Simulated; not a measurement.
## V2Bi4O11 — ²⁰⁹Bi nuclear quadrupole resonance

Cell: a computed structure from the Materials Project (it need not be an observed phase), taken as it stands.

```
V Bi O
1.0
     5.96735    0.00000    0.00000
     1.01163    5.94808    0.00000
     0.49552    2.97249    7.55132
V Bi O
2 4 11
Direct
  0.42854 0.51035 0.00152
  0.98842 0.94687 0.00212
  0.45283 0.11023 0.66084
  0.94708 0.25718 0.34735
  0.94640 0.60119 0.65705
  0.44909 0.76952 0.34388
  0.73648 0.99037 0.49262
  0.23812 0.98581 0.51474
  0.40079 0.24399 0.00073
  0.05421 0.17573 0.80562
  0.56159 0.47326 0.19922
  0.73422 0.47953 0.51265
  0.23516 0.49890 0.48839
  0.13515 0.65672 0.00323
  0.55933 0.67290 0.80318
  0.05302 0.97872 0.19961
  0.71646 0.92472 0.00065
```

Atom numbers follow the list; atoms alike are taken as one site, whose name carries the number of the first.

Level of theory: DFT, PBE, plane waves and PAW (field gradients read without the response of the frozen cores, which leaves them typically 4 to 6 % off), scalar-relativistic, 420 eV cutoff, Γ-centred 4×4×3 k-points, Fermi–Dirac smearing 0.02 eV.

²⁰⁹Bi: I = 9/2, Q = -516.0 mb (year-2017 value). Static lattice, zero field.

**Question.** Predict the zero-field ²⁰⁹Bi lines of each site.

**Answer.** For I = 9/2 and η = 0 the lines are |C_Q|/24 times 1, 2, 3 and 4; η shifts the lowest up most.

```tsv
site	atoms	V_zz (10²¹ V/m²)	C_Q (MHz)	η	line frequencies (MHz)
Bi3	3	-32.4	405	0.62	32.8, 44.0, 46.6, 65.3
Bi4	4	-37.9	473	0.59	37.7, 49.2, 55.0, 76.6
Bi5	5	-38.2	477	0.57	37.8, 48.6, 55.7, 77.3
Bi6	6	-33.0	412	0.61	33.2, 44.3, 47.5, 66.5
```

The largest force is 1.1 eV/Å, so the atoms aren't at the calculated equilibrium and relaxing them would move these values. Spin–orbit coupling is left out, which by the program's warning shifts gradients at and beside heavy atoms such as Bi by some per cent, and by up to a factor of two. Newer work puts Q(²⁰⁹Bi) near −420 mb, which would lower these couplings by about a fifth.

Hardware: 1 thread of AMD EPYC 9R45 (Zen 5) (x86_64; 16 cores open to the job, memory cap 2.5 GiB, no GPU), a shared host with a load of 0.2 a core. Wall time 30 s, CPU time 30 s, peak memory 0.82 GiB.
